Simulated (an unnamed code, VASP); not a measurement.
**GaSe: VASP beside the unnamed code**

Contents of INCAR:

```
SYSTEM = GaSe
ALGO = Fast
EDIFF = 1E-6
ENCUT = 520
GGA = PS
ISIF = 2
ISMEAR = 0
LASPH = .True.
LCHARG = .False.
LREAL = .False.
LWAVE = .False.
NBANDS = 27
NELM = 100
PREC = Accurate
SIGMA = 0.02
```

KPOINTS

```
k-points
0
Gamma
  9 9 9
  0 0 0
```

The input POSCAR:

```
GaSe
1.0
    1.8870902652      1.0895120726      8.7046986292
   -1.8870902652      1.0895120726      8.7046986292
    0.0000000000     -2.1790241452      8.7046986292
Ga Se
2 2
Direct
    0.9531865600      0.9531865600      0.9531865600
    0.0464604800      0.0464604800      0.0464604800
    0.2423276300      0.2423276300      0.2423276300
    0.4240253300      0.4240253300      0.4240253300
```

Input for the unnamed code:

```yaml
crystal:
  lattice:
    - [1.8870902652, 1.0895120726, 8.7046986292]
    - [-1.8870902652, 1.0895120726, 8.7046986292]
    - [0.0, -2.1790241452, 8.7046986292]
  atoms:
    - { symbol: Ga, position: [0.95318656, 0.95318656, 0.95318656] }
    - { symbol: Ga, position: [0.04646048, 0.04646048, 0.04646048] }
    - { symbol: Se, position: [0.24232763, 0.24232763, 0.24232763] }
    - { symbol: Se, position: [0.42402533, 0.42402533, 0.42402533] }
basis:
  ecutwfc: 420
kpoints:
  mp_grid: { grid: [9, 9, 9] }
hamiltonian:
  xc: pbesol
scf:
  occupations: { method: gaussian, width: 0.02 }
  convergence: { dr2_threshold: "1e-11 eV" }
output:
  forces: true
  stress: true
  eigenvalues: true
```

Alike in both runs: task single point; functional PBEsol; k mesh 9 × 9 × 9; occupations gaussian, width 0.02 eV; no spin polarisation.

|  | VASP | unnamed code |
| --- | --- | --- |
| version | VASP 6.6.1 | unnamed code |
| potentials or method | VASP PAW PBE potentials, release 64 (Ga_d, Se) | scalar-relativistic, plane waves, PAW |
| plane-wave cutoff (eV) | 520 | 420 |
| valence electrons in the cell | 38 | 58 |

The unnamed code gave:

* gap on the k mesh at the Fermi level (eV): 1.30
* least direct gap on the mesh (eV): 1.32
* pressure (GPa): -0.6
* largest component of the traceless stress (GPa): 0.44
* rms of the force components (eV/Å): 0.027

Estimate VASP's values.

gap on the k mesh at the Fermi level (eV): 1.29; least direct gap on the mesh (eV): 1.31; pressure (GPa): -0.4; largest component of the traceless stress (GPa): 0.41; rms of the force components (eV/Å): 0.040.

Atom by atom the forces differ by 0.012 eV/Å (rms over components). The two sets of potentials don't hold the same shells in valence.

Caveats: the PAW data sets were made with another functional, which shifts forces and pressure a little (VASP); an odd mesh through Γ misses points on the zone boundary, where band edges often lie. As with any semilocal functional, this PBEsol gap is likely too small.
